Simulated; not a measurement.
# FeSb2: equation of state with PBEsol

Crystal: FeSb2.

```
Sb Fe
1.0
     5.82300    0.00000    0.00000
     0.00000    6.52300    0.00000
     0.00000    0.00000    3.19400
Sb Fe
4 2
Direct
  0.31180 0.14370 0.50000
  0.68820 0.85630 0.50000
  0.81180 0.35630 0.00000
  0.18820 0.64370 0.00000
  0.50000 0.50000 0.50000
  0.00000 0.00000 0.00000
```

* Program: an electronic-structure code
* Task: equation of state
* Functional: PBEsol
* Potentials or basis: all-electron LAPW, scalar-relativistic
* Basis error allowed: 0.001 eV/atom
* k mesh: 5 × 4 × 8
* Occupations: fermi-dirac, width 0.05 eV
* Spin: collinear spin, ferromagnetic start
* Starting moments: [0.0, 0.0, 0.0, 0.0, 3.0, 3.0] μB

```json
{
  "Equilibrium volume": "19.33 Å³/atom (rough: see the caveat)",
  "Bulk modulus at fixed shape and positions": "139 GPa (rough)"
}
```

Energy against volume, from the lowest point:
```csv
volume (Å³/atom),energy (meV/atom)
19.007,1.93
19.411,0.00
19.815,4.31
20.220,14.15
21.029,45.71
21.433,64.07
```

All runs of the series together: 15 min on 4 threads of Intel(R) Xeon(R) Platinum 8259CL CPU @ 2.50GHz (Skylake/Cascade Lake), on a shared host.

Caveat: the fit is doubtful: noisy points or a state that changes with volume; the magnetic or orbital state may not be the lowest; the cell was scaled at fixed shape and fractional positions, which overstates the stiffness of a crystal with free parameters, most of all of layers and chains; the starting moments weren't kept. The run has no spin-orbit coupling, so splittings on Sb are missing.
